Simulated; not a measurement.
Relax this structure to zero stress and force, keeping its symmetry:

```
Hf Cl
1.0
     6.34411    0.00000    0.02537
     0.00000    7.42650    0.00000
    -2.00561    0.00000    5.86467
Hf Cl
2 8
Direct
  0.50000 0.33670 0.25000
  0.50000 0.66330 0.75000
  0.27286 0.60789 0.00405
  0.72714 0.60789 0.49595
  0.72714 0.39211 0.99595
  0.27286 0.39211 0.50405
  0.24557 0.13744 0.01992
  0.75443 0.13744 0.48008
  0.75443 0.86256 0.98008
  0.24557 0.86256 0.51992
```

These are results of an electronic-structure code, DFT LDA, scalar-relativistic, plane waves, PAW, not measurements.

Cutoff 420 eV; k points 4×4×4 on the computed 10-atom cell (Γ-centred); Gaussian smearing, width 0.02 eV; no spin polarisation.

Question: What does it relax to?

Answer: The volume goes down by 2.71 Å³/atom to 24.95 Å³/atom, and the energy falls by 16.1 meV/atom. Final structure:
```
CELL_PARAMETERS angstrom
6.12427 0.00000 -0.00563
0.00000 7.13584 0.00000
-1.96415 0.00000 5.71197
ATOMIC_POSITIONS crystal
Hf 0.50000 0.33376 0.25000
Hf 0.50000 0.66624 0.75000
Cl 0.26683 0.61060 0.00451
Cl 0.73317 0.61060 0.49549
Cl 0.73317 0.38940 0.99549
Cl 0.26683 0.38940 0.50451
Cl 0.23904 0.12955 0.01246
Cl 0.76096 0.12955 0.48754
Cl 0.76096 0.87045 0.98754
Cl 0.23904 0.87045 0.51246
```

Spin–orbit coupling is left out, which can shift energies with elements as heavy as these. The cell holds chains, and where no dispersion correction was added their binding is poorly described.

Cost: 1 run of about 3.9 core-minutes, on Arm Neoverse V2 (shared hosts).